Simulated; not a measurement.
NbRh3 under changes of volume

One of the cells (14.434 Å³/atom); the others are scaled copies at fixed shape and fractional positions:

```
Rh Nb
1.0
     3.86500    0.00000    0.00000
     0.00000    3.86500    0.00000
     0.00000    0.00000    3.86500
Rh Nb
3 1
Cartesian
  1.9325 1.9325 0.0000
  1.9325 0.0000 1.9325
  0.0000 1.9325 1.9325
  0.0000 0.0000 0.0000
```

```yaml
Program: an electronic-structure code
Functional: PBE
Potentials_or_basis: built-in PAW
Cutoff: "420 eV (not typed: the program's choice for these potentials)"
k_mesh: 7 × 7 × 7
Occupations: fermi-dirac, width 0.05 eV
Spin: no spin polarisation
```

```csv
volume (Å³/atom),energy over the lowest point (meV/atom),pressure (GPa)
13.568,?,?
13.857,46.07,17.9
14.145,19.88,11.3
14.434,4.93,5.4
14.723,0.00,0.2
15.011,4.05,-4.5
15.300,16.06,-8.7
```

Problem. What does the run at 13.568 Å³/atom give?

Solution. Energy over the lowest point 84.88 meV/atom; pressure 25.3 GPa.

Worked out: A Birch-Murnaghan fit of order 3 (a polynomial in V^(-2/3)) to the other rows has its minimum at 14.73 Å³/atom with B0 = V·E''(V) = 252 GPa and B' = 4.9. It gives 85.04 meV/atom at 13.568 Å³/atom, against the run's 84.88, and -dE/dV = 25.4 GPa, against 25.3.

Energies are extrapolated to zero smearing.

Cost: 7 timed runs behind this (PBE single point; inputs of 4 atoms) took 0.94 to 1.3 s of wall time each (median 1.2 s), on 2 threads of Intel Xeon at 2.6 GHz (Ice Lake). Launch command: `dft run input.yaml --threads 2 --pin off --max-ram 5120MiB --backend cpu --events-out ev --progress --plain --runs-dir out`. The hosts were shared with other jobs. The program was a development build.
